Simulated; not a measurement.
## CuPd: one input, then a changed one

The cell is COD entry 9008813, as deposited and not checked against the literature; nothing was relaxed.

First run: DFT, PBEsol, PAW with the program's default frozen-core files, scalar-relativistic.

Command: `dft run input.yaml --threads 1 --pin off --max-ram 2048MiB --backend cpu --events-out ev --progress --plain --runs-dir out` The run took 5.9 s on 1 thread of Arm Neoverse V2, with other jobs on the host, peak memory 0.39 GiB.

```yaml
crystal:
  lattice:
    - [2.988, 0.0, 0.0]
    - [0.0, 2.988, 0.0]
    - [0.0, 0.0, 2.988]
  atoms:
    - { symbol: Cu, position: [0.0, 0.0, 0.0] }
    - { symbol: Pd, position: [0.5, 0.5, 0.5] }
kpoints:
  mp_grid: { grid: [14, 14, 14] }
  band_path:
    path:
      - [0.0, 0.0, 0.0]
      - [0.0, 0.5, 0.0]
      - [0.5, 0.5, 0.0]
      - [0.0, 0.0, 0.0]
      - [0.5, 0.5, 0.5]
      - [0.0, 0.5, 0.0]
      - [0.5, 0.5, 0.5]
      - [0.5, 0.5, 0.0]
    npoints: 5
scf:
  occupations: { method: fermi_dirac, width: 0.05 }
hamiltonian:
  xc: pbesol
  pseudopotentials: { kind: paw }
output:
  forces: true
  stress: true
  eigenvalues: true
  efg: { contact_densities: true }
```

Result: converged; pressure -4.57 GPa; 6 SCF iterations.

Spin polarisation is left out, and whether a magnetic state lies lower isn't shown here.

A second input differs as follows:

```diff
@@ -8,5 +8,5 @@
     - { symbol: Pd, position: [0.5, 0.5, 0.5] }
 kpoints:
-  mp_grid: { grid: [14, 14, 14] }
+  mp_grid: { grid: [14, 13, 15] }
   band_path:
     path:
@@ -22,4 +22,5 @@
 scf:
   occupations: { method: fermi_dirac, width: 0.05 }
+  max_iter: 50
 hamiltonian:
   xc: pbesol
```

**Question.** Does the change harm the result?

**Answer.** Not here: the run converged; energy at zero smearing +0.1 meV/atom from the first run; pressure -4.53 GPa; 6 SCF iterations, so the odd setting did no harm in this case.
